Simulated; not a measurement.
A plane-wave DFT run (scalar-relativistic PAW potentials unless the input names others): input and command.

```yaml
crystal:
  lattice:
    - [3.1601878059, 0.0, 0.0]
    - [-1.5800939029, 2.7368029206, 0.0]
    - [0.0, 0.0, 7.6899139178]
  atoms:
    - { symbol: Li, position: [0.3333333333, 0.6666666667, 0.75] }
    - { symbol: Li, position: [0.6666666667, 0.3333333333, 0.25] }
    - { symbol: Li, position: [0.0, 0.0, 0.0] }
    - { symbol: Li, position: [0.0, 0.0, 0.5] }
    - { symbol: O, position: [0.3333333333, 0.6666666667, 0.1496846455] }
    - { symbol: O, position: [0.3333333333, 0.6666666667, 0.3503153545] }
    - { symbol: O, position: [0.6666666667, 0.3333333333, 0.8503153545] }
    - { symbol: O, position: [0.6666666667, 0.3333333333, 0.6496846455] }
basis:
  ecutwfc: 420
kpoints:
  mp_grid: { grid: [12, 12, 4] }
hamiltonian:
  xc: pbe
scf:
  occupations: { method: fermi_dirac, width: 0.3 }
  n_extra_bands: 0
  max_iter: 50
output:
  forces: true
  eigenvalues: true
  stress: true
```

```bash
dft run input.yaml --threads 2 --pin off --max-ram 5120MiB --backend cpu --events-out ev --progress --plain --runs-dir out
```

Problem. Will this input run?

Solution. The program refuses it, because of too few bands (scf.n_extra_bands: not typed → 0). Also changed, but not at fault: scf.occupations: {"method": "gaussian", "width": 0.05} → {"method": "fermi_dirac", "width": 0.3}. With the sound run's settings it is accepted.

Abridged log:
```
Error: inconsistent input (scf.n_extra_bands, scf.occupations.method): n_bands = 18 leaves no empty band above the 18 bands per channel that the deck's 36 electrons occupy, and the occupations search for the Fermi level (a smearing at a finite width, or tetrahedra): a level found among occupied bands alone can fill a metal as an insulator; raise scf.n_extra_bands until at least 19 bands are solved (omitted, it auto-derives to 28) (see scf.n_extra_bands in the input reference)
```

Cost: 1 run of about 0.0052 core-minutes, on Arm Neoverse V1 (shared hosts).